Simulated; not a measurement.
Density of states of NbPd$_{3}$ (I4/mmm, a = 3.877 Å, b = 3.877 Å, c = 7.966 Å, α = 90.00°, β = 90.00°, γ = 90.00°), in states per eV and primitive cell, averaged over bins of 0.4 eV. All numbers below come from an electronic-structure code, DFT PBEsol, scalar-relativistic, plane waves, PAW.

Plane waves to 420 eV, a k mesh through Γ of 16×16×16 on the computed 4-atom cell and Gaussian smearing (0.10 eV); no spin polarisation.

The cell is relaxed at this level. The states (both spins) are summed by tetrahedra on a 24×24×24 mesh at the self-consistent density. Energies are bin centres; the table starts no lower than −8 eV and ends at 6 eV, or lower where the solved bands end.

It is a metal at this level.

```
E − E_F (eV) total Pd 4d Nb 4d Nb 5s Pd 4s
       -7.65   0.10   0.00   0.00   0.09   0.01
       -7.25   0.23   0.00   0.00   0.20   0.02
       -6.85   0.33   0.01   0.01   0.28   0.02
       -6.45   0.47   0.04   0.02   0.36   0.02
       -6.05   1.45   0.67   0.22   0.45   0.04
       -5.65   5.33   3.63   0.89   0.51   0.07
       -5.25   8.65   6.75   1.21   0.35   0.05
       -4.85   6.99   5.87   0.82   0.12   0.02
       -4.45   5.78   5.05   0.56   0.05   0.01
       -4.05   6.35   5.54   0.60   0.08   0.00
       -3.65   6.46   5.69   0.46   0.14   0.01
       -3.25   8.90   7.87   0.63   0.13   0.01
       -2.85   6.81   5.86   0.61   0.11   0.00
       -2.45   7.14   6.05   0.70   0.11   0.00
       -2.05   6.13   5.21   0.54   0.17   0.00
       -1.65   4.69   3.55   0.78   0.15   0.00
       -1.25   4.98   3.65   0.97   0.08   0.00
       -0.85   3.63   2.37   0.71   0.11   0.00
       -0.45   2.03   0.94   0.64   0.04   0.00
       -0.05   1.81   0.49   1.01   0.04   0.00
        0.35   2.53   0.60   1.56   0.07   0.00
        0.75   2.77   0.71   1.73   0.06   0.00
        1.15   4.77   1.30   3.07   0.05   0.01
        1.55   4.75   1.23   3.10   0.08   0.00
        1.95   2.57   0.54   1.53   0.14   0.00
        2.35   2.15   0.32   0.91   0.23   0.01
        2.75   1.43   0.16   0.42   0.07   0.00
        3.15   1.14   0.09   0.19   0.04   0.00
        3.55   1.03   0.07   0.13   0.02   0.00
        3.95   1.04   0.06   0.10   0.02   0.00
        4.35   1.17   0.05   0.10   0.04   0.00
        4.75   1.34   0.05   0.10   0.06   0.00
        5.15   0.83   0.03   0.06   0.02   0.00
        5.55   0.64   0.02   0.04   0.01   0.00
```

The columns after the total are the main Löwdin projections on the occupied valence shells of the potentials; 3 others are left out. The rest of the total lies in those, in shells that are empty in the free atom, which aren't projected, and between the atoms.

Run times: 3 timed runs behind this took 1 s to 3.4 min of wall time each, on 1 to 4 threads of Arm Neoverse V1 (where recorded). For example: PBEsol single point, 3.4 min on one thread. Launch command of the longest: `dft run input.yaml --threads 1 --pin off --max-ram 2560MiB --backend cpu --events-out ev --progress --plain --runs-dir out`. Some hosts were shared, so the times are rough. The program was a development build.
